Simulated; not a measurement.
# Trial inputs on Fe4N

The reference input for the program (plane-wave DFT with PAW):

```yaml
crystal:
  lattice:
    - [3.673673, 0.0, 0.0]
    - [0.0, 3.673673, 0.0]
    - [0.0, 0.0, 3.673673]
  atoms:
    - { symbol: Fe, position: [0.0, 0.5, 0.5], spin: 4.0 }
    - { symbol: Fe, position: [0.5, 0.5, 0.0], spin: 4.0 }
    - { symbol: Fe, position: [0.5, 0.0, 0.5], spin: 4.0 }
    - { symbol: Fe, position: [0.0, 0.0, 0.0], spin: 4.0 }
    - { symbol: "N", position: [0.5, 0.5, 0.5] }
basis:
  ecutwfc: 420
kpoints:
  mp_grid: { grid: [4, 4, 4] }
hamiltonian:
  xc: pbe
scf:
  occupations: { method: gaussian, width: 0.1 }
  lower_state_search: "off"
output:
  forces: true
  stress: true
  eigenvalues: true
  populations: true
magnetization:
  spin_polarized: true
```

Command:

```bash
dft run input.yaml --threads 1 --pin off --max-ram 2048MiB --backend cpu --events-out ev --progress --plain --runs-dir out
```

The run converges in 21 SCF iterations on 10 irreducible k-points: pressure 12.69 GPa, no gap, cell moment 7.45 μB. The run took 12 s on 1 thread of Arm Neoverse N1, on a shared host, peak memory 0.31 GiB.

The inputs are trials, many of them unsound on purpose. Their numbers show the effect of the settings and aren't properties of the material. Each trial's input is given as a difference from the reference's; energies are extrapolated to zero smearing where there is one, and pressure is positive in compression. Charged cells sit in a uniform background, and their pressures hang on that convention.

Trial 1:

```diff
-basis:
-  ecutwfc: 420
+basis: {}
 hamiltonian:
+  dispersion: d3bjatm
```

The run converges in 21 SCF iterations on 10 irreducible k-points: pressure 8.12 GPa, no gap, cell moment 7.45 μB. It took 13 s.

Trial 2 (volume scaled):

```diff
 crystal:
   lattice:
-    - [3.673673, 0.0, 0.0]
-    - [0.0, 3.673673, 0.0]
-    - [0.0, 0.0, 3.673673]
+    - [3.6490167336, 0.0, 0.0]
+    - [0.0, 3.6490167336, 0.0]
+    - [0.0, 0.0, 3.6490167336]
 basis:
-  ecutwfc: 420
+  ecutrho_ratio: 6
 kpoints:
-  mp_grid: { grid: [4, 4, 4] }
+  mp_grid: { kspacing: 0.67 }
 scf:
+  convergence: { dr2_threshold: "1e-6 eV" }
 magnetization:
+  magnetic_field: 10
```

The run converges in 18 SCF iterations on 4 irreducible k-points: pressure 14.94 GPa, no gap, cell moment 6.50 μB (in the typed magnetic field). It took 5.6 s. It warns that the SCF threshold is loose for the forces; that the SCF threshold is loose for the stress.

Trial 3:

```diff
+total_charge: 0.5
 basis:
-  ecutwfc: 420
+  ecutwfc: "25 Ry"
 scf:
-  occupations: { method: gaussian, width: 0.1 }
+  occupations: { method: methfessel_paxton, width: 0.0037 }
```

The run converges in 20 SCF iterations on 10 irreducible k-points: pressure 23.54 GPa (with the neutralising background of the charged cell), no gap, cell moment 7.91 μB. It took 8.2 s. It warns that the cutoff lies under the recommended one, 420 eV for these potentials; that the state wasn't tested for a lower one.

Trial 4:

```diff
-basis:
-  ecutwfc: 420
+basis: {}
 kpoints:
-  mp_grid: { grid: [4, 4, 4] }
+  mp_grid: { kspacing: 0.88 }
 hamiltonian:
+  hubbard: { sites: [{ species: Fe, l: d, u_eff: 2.4 }], projectors: atomic }
+  pseudopotentials: { kind: nc }
 scf:
-  occupations: { method: gaussian, width: 0.1 }
+  occupations: { method: cold, width: 0.15 }
+  max_iter: 100
```

The run converges in 18 SCF iterations on 4 irreducible k-points: at 1240 eV, the cutoff that these potentials take when none is typed, pressure 32.81 GPa, no gap, cell moment 10.94 μB. It took 16 s. It warns that the count of filled bands differs between k-points; that the state wasn't tested for a lower one. Under a U the state reached may not be the lowest.

Trial 5:

```diff
 basis:
-  ecutwfc: 420
+  ecutwfc: 210
 kpoints:
-  mp_grid: { grid: [4, 4, 4] }
+  mp_grid: { grid: [6, 6, 6], shift: [0.46, 0.08, 0.26] }
 scf:
+  convergence: { dr2_threshold: "1e-7 eV" }
```

The run converges in 19 SCF iterations on 216 irreducible k-points: energy 9.90 eV per atom above the reference, pressure 56.92 GPa (unreliable at so low a cutoff), no gap, cell moment 10.05 μB. It took 83 s. It warns that the cutoff lies under the recommended one, 420 eV for these potentials; that the SCF threshold is loose for the stress; that the mesh lowers the symmetry.

Trial 6 (origin moved):

```diff
 crystal:
   atoms:
-    - { symbol: Fe, position: [0.0, 0.5, 0.5], spin: 4.0 }
-    - { symbol: Fe, position: [0.5, 0.5, 0.0], spin: 4.0 }
-    - { symbol: Fe, position: [0.5, 0.0, 0.5], spin: 4.0 }
-    - { symbol: Fe, position: [0.0, 0.0, 0.0], spin: 4.0 }
-    - { symbol: "N", position: [0.5, 0.5, 0.5] }
+    - { symbol: Fe, position: [0.861, 0.705, 0.989], spin: 4.0 }
+    - { symbol: Fe, position: [1.361, 0.705, 0.489], spin: 4.0 }
+    - { symbol: Fe, position: [1.361, 0.205, 0.989], spin: 4.0 }
+    - { symbol: Fe, position: [0.861, 0.205, 0.489], spin: 4.0 }
+    - { symbol: "N", position: [1.361, 0.705, 0.989] }
 basis:
-  ecutwfc: 420
+  precision: f64
 kpoints:
-  mp_grid: { grid: [4, 4, 4] }
+  mp_grid: { kspacing: 1.3 }
 scf:
-  occupations: { method: gaussian, width: 0.1 }
+  occupations: { method: fermi_dirac, width: "1000 K" }
+  mixing: { algorithm: broyden, beta: 0.35, ndim: 20 }
+  max_iter: 76
 output:
+  efg: {}
```

The run converges in 22 SCF iterations on 4 irreducible k-points: energy 156 meV per atom above the reference, pressure 21.86 GPa, no gap, cell moment 9.07 μB. It took 11 s. It warns that the state wasn't tested for a lower one.